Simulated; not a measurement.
Mg3Zn: what symmetry allows forces and stress to be

```yaml
crystal:
  lattice:
    - [4.27552, 0.00000, 0.00000]
    - [0.00000, 4.27552, 0.00000]
    - [0.00000, 0.00000, 4.27552]
  atoms:
    - { symbol: Mg, position: [0.50000, 0.53508, 0.00000] }
    - { symbol: Mg, position: [0.50000, 0.00000, 0.50000] }
    - { symbol: Mg, position: [0.00000, 0.50000, 0.50000] }
    - { symbol: Zn, position: [0.00000, 0.00000, 0.00000] }
```

Method: DFT PBE, scalar-relativistic, plane waves, PAW.

Plane waves to 420 eV, a k mesh through Γ of 8×8×8 on the computed 4-atom cell and Gaussian smearing (0.05 eV); no spin polarisation.

This distorted cell has space group Pmm2, with 4 operations.

Question: Without a calculation: in which directions can each atom feel a force?

Answer: A force must be left unchanged by every operation that keeps its atom in place, so it lies in the space that those operations leave fixed. Atoms that the group maps onto each other feel forces of one size.
```tsv
atom	site symmetry	operations at the site	equivalent to atom	allowed force (Cartesian)
Mg1	mm2	4	1	along (0.00, 1.00, 0.00)
Mg2	mm2	4	2	along (0.00, 1.00, 0.00)
Mg3	mm2	4	3	along (0.00, 1.00, 0.00)
Zn4	mm2	4	4	along (0.00, 1.00, 0.00)
```

That leaves 4 independent force components of 12, tied by 1 condition that the forces sum to zero, so 3 remain. A relaxation in this cell that keeps the symmetry moves the atoms in these directions alone.

Question: And the stress tensor?

Answer: It must be invariant under the point group, which leaves 3 independent components: yz, xz, xy vanish.

Question: Do the computed values obey this?

Answer: Yes. Forces (eV/Å):
```
Mg1  0.000 -0.478  0.000
Mg2  0.000  0.344  0.000
Mg3  0.000 -0.005  0.000
Zn4  0.000  0.139  0.000
```

Stress (GPa, compression positive, xx yy zz yz xz xy): 1.87 1.87 1.95 0.00 0.00 0.00. The program imposes the same operations on density, forces and stress, so this confirms the analysis and is no independent test of the calculation.

Cost: the PBE single point behind this (4 atoms in its input) took 38 s on one thread (processor not recorded). Launch command: `dft run input.yaml --threads 1 --pin off --max-ram 1331MiB --backend cpu --events-out ev --progress --plain --runs-dir out`. The program was a development build.
